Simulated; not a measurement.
**Structure search for SnSe2**

Level of theory: DFT PBE+D3(BJ), scalar-relativistic, plane waves, PAW. All cells share a 420 eV cutoff and Γ-centred k meshes spaced at most about 0.3 Å⁻¹ (about 0.25 or finer for metals, 2π included). No spin polarisation.

Energies over the elements count from the elements' standard structures at the same level, with no fitted energy shifts. The references include grey tin.

These are static total energies at zero pressure. Only the structures computed here compete, so a lower one can exist. Kohn–Sham gaps at this level usually fall short of measured ones. The zero gap of R3m may come from the functional, which often closes small gaps.

Invented guesses and database cells were relaxed alike, and ends that match in structure were merged. ΔE counts from the first row. Coordination counts Se atoms around Sn (those within 1.25 times the shortest such distance or 1.15 times the sum of covalent radii). The ends were matched against large subsets of the Crystallography Open Database and the Materials Project, so a missing match doesn't prove that a structure is unreported.

| # | reached from | type and space group | atoms | Å³/atom | coordination | ΔE (meV/atom) | gap on mesh (eV) | in databases |
| --- | --- | --- | --- | --- | --- | --- | --- | --- |
| 1 | a cell as deposited in COD | cadmium iodide, P-3m1 (No. 164) | 3 | 25.5 | Sn 6 | 0 | 0.46 | COD |
| 2 | sheets of the MoSe2 type stacked in turn | P-6m2 (No. 187) | 3 | 28.7 | Sn 6 | 149 | 0.67 | no match |
| 3 | sheets of the NbSe2 type stacked, one a cell | 3R molybdenite, R3m (No. 160) | 3 | 24.3 | Sn 6 | 194 | 0.00 | no match |

The lowest: Space group P-3m1 (No. 164), trigonal, a = 3.842 Å, c = 5.992 Å. Sn is surrounded by 6 Se at 2.73 Å; around Se lie 3 Sn at 2.73 Å. Its energy over the elements is −0.370 eV/atom. It is a structure that the Crystallography Open Database (COD) lists.

```xyz
3
Lattice="3.8421 0.0000 0.0000 -1.9211 3.3274 0.0000 0.0000 0.0000 5.9919" Properties=species:S:1:pos:R:3 pbc="T T T"
Sn    0.0000    0.0000    0.0000
Se    1.9211    1.1091    4.3972
Se    0.0000    2.2183    1.5947
```

The second: Space group P-6m2 (No. 187), hexagonal, a = 4.113 Å, c = 5.869 Å. Sn is surrounded by 6 Se at 2.91 Å; Se is surrounded by 1 Se at 2.49 Å and 3 Sn at 2.91 Å. Counting Se atoms around Sn, the first and the second both have Sn 6. The second holds Se–Se pairs (shortest 2.49 Å); in the first the shortest Se–Se distance is 3.57 Å. Shaken at random and relaxed again, row 3 came back. Cells without such a test can be saddle points.

```
Sn Se
1.0
     4.11290    0.00000    0.00000
    -2.05645    3.56188    0.00000
     0.00000    0.00000    5.86933
Sn Se
1 2
Direct
  0.00000 0.00000 0.50000
  0.33333 0.66667 0.21213
  0.33333 0.66667 0.78787
```

Some types were kept out of the candidates beforehand, so the set may lack a known form.
